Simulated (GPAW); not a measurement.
## CoPd3: changing the Hubbard U on Co d

```
Pd Co
1.0
     3.85037    0.00000    0.00000
     0.00000    3.85037    0.00000
     0.00000    0.00000    3.85037
Pd Co
3 1
Cartesian
  1.9252 1.9252 0.0000
  1.9252 0.0000 1.9252
  0.0000 1.9252 1.9252
  0.0000 0.0000 0.0000
```

The cell comes from a database or a generator and needn't be the stable form of this composition.

Kept alike: task band structure; functional PBEsol; k mesh 6 × 6 × 6; occupations fermi-dirac, width 0.05 eV; collinear spin, ferromagnetic start. Program: GPAW, PAW data sets generated for this functional, cutoff 600 eV. The mesh is that of the run's cell of 4 atoms. No spin-orbit coupling.

```tsv
Hubbard U on Co d, U (eV)	pressure (GPa)	largest site moment (μB)
0	-7.18	1.96
1	-5.39	?
2	-3.56	2.23
3	-1.99	2.36
4	-0.26	2.47
```

Pressure is positive in compression; the values hold the error of the finite cutoff, so their zero can differ a little from the energy's minimum. For a metal such a mesh leaves the last digits unconverged. How U acts hangs on the program's projectors. The runs hold the magnetic state that their start led to, which needn't be the lowest. Site moments count inside each atom's sphere or projector.

**Question.** Fit the rows shown and predict the run at 1 eV.

**Answer.** A least-squares line through the rows shown is largest site moment = 0.1286 U + 1.966 (largest miss 0.010); at U = 1 it gives 2.09 μB. The run gave: largest site moment 2.11 μB.

Wall-clock times with 4 atoms in the input: PBEsol band structure, 6.7 min; PBEsol+U band structure (4 runs), 6.8 to 7.3 min each. They ran on one thread of Arm Neoverse V2. The times give a sense of scale, and aren't a controlled comparison. The hosts were shared with other jobs, which can slow a run.
